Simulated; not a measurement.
# Energy ranking of GaIr structures

Computed with an electronic-structure code, DFT PBE, scalar-relativistic, plane waves, PAW. Settings: cutoff 420 eV, Γ-centred meshes no coarser than 0.19 Å⁻¹ for metals and 0.3 Å⁻¹ for insulators (2π included), Gaussian smearing.

All energies are static (0 K, no zero-point motion). Only the structures computed here compete, so a lower one can exist. For metals, differences of a few meV/atom aren't resolved. Spin–orbit coupling is left out. No run is spin-polarised.

```
#      started from      space group  atoms  V (Å³/atom)  ΔE (meV/atom)  gap on mesh (eV)
1     database cell  Pm-3m (No. 221)      2         14.3              0              0.00
2  CuPt (L1_1) type   R-3m (No. 166)      2         14.7            121              0.00
3    rock salt type  Fm-3m (No. 225)      2         16.3            548              0.00
```

The lowest structure: Space group Pm-3m (No. 221), cubic, a = 3.056 Å. Ga is coordinated by 8 Ir at 2.65 Å and 6 Ga at 3.06 Å; around Ir lie 8 Ga at 2.65 Å and 6 Ir at 3.06 Å. Its energy against the elements is -0.36 eV/atom. Energies over the elements count from the lowest elemental structures computed at the same level, with no empirical corrections.

Space group Pm-3m (No. 221). a = 3.056 Å, b = 3.056 Å, c = 3.056 Å, α = 90.00°, β = 90.00°, γ = 90.00°
```json
{"atom": "Ga", "site": "1a", "symmetry": "m-3m", "x": "0.0000", "y": "0.0000", "z": "0.0000"}
{"atom": "Ir", "site": "1b", "symmetry": "m-3m", "x": "0.5000", "y": "0.5000", "z": "0.5000"}
```

The second: Space group R-3m (No. 166), trigonal, a = 2.884 Å, c = 12.262 Å. Ga has 6 Ir at 2.64 Å and 6 Ga at 2.88 Å; Ir has 6 Ga at 2.64 Å and 6 Ir at 2.88 Å.

Cost: 8 of the runs behind this took 1.9 s to 4.2 min of wall time each (median 19 s), on 1 to 4 threads of various AMD EPYC, Arm Neoverse and Intel Xeon processors (where recorded). Some hosts were shared with other jobs. The program was a development build.
